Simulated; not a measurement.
## Hf, one cell by several methods

```
CELL_PARAMETERS angstrom
-1.76749 1.76749 1.76749
1.76749 -1.76749 1.76749
1.76749 1.76749 -1.76749
ATOMIC_POSITIONS crystal
Hf 0.00000 0.00000 0.00000
```

Structure from Materials Project entry mp-100 (possibly hypothetical), not relaxed further.

Spin–orbit coupling is left out, though it moves levels of the heavy atoms by tenths of an eV or more.

Methods: DFT, r2SCAN, PAW with the program's default frozen-core files, scalar-relativistic; DFT, r2SCAN, all-electron LAPW, scalar-relativistic.

For PAW: a Γ-centred 14×14×14 k mesh, Fermi–Dirac smearing of 0.05 eV, cutoff 500 eV, no spin polarisation; the PAW files were made with PBE, and the program remakes their frozen cores for this functional. LAPW targets a basis error of 0.5 meV/atom. The runs share mesh, smearing and spin set-up. Plane-wave (PAW) pressures include the program's estimate of the Pulay term.

Stress and pressure are positive in compression.

Levels count from the Fermi level.

PAW results:

```json
{"quantity": "pressure (GPa)", "PAW": "0.40"}
{"quantity": "highest filled level at P (eV)", "PAW": "-0.705"}
{"quantity": "lowest empty level at P (eV)", "PAW": "5.691"}
{"quantity": "highest filled level at Γ (eV)", "PAW": "-7.416"}
{"quantity": "lowest empty level at Γ (eV)", "PAW": "1.764"}
```

(1) What does full-potential LAPW give for the same quantities?

Results:

(1) 
```tsv
quantity	LAPW
pressure (GPa)	0.39
highest filled level at P (eV)	-0.705
lowest empty level at P (eV)	5.688
highest filled level at Γ (eV)	-7.412
lowest empty level at Γ (eV)	1.762
```

Timing: of two timed runs behind this, the shorter took 8.1 s of wall time and the longer 16 s, on one thread (processor not recorded). Launch command: `dft run input.yaml --threads 1 --pin off --max-ram 2048MiB --backend cpu --events-out ev --progress --plain --runs-dir out`. The program was a development build.
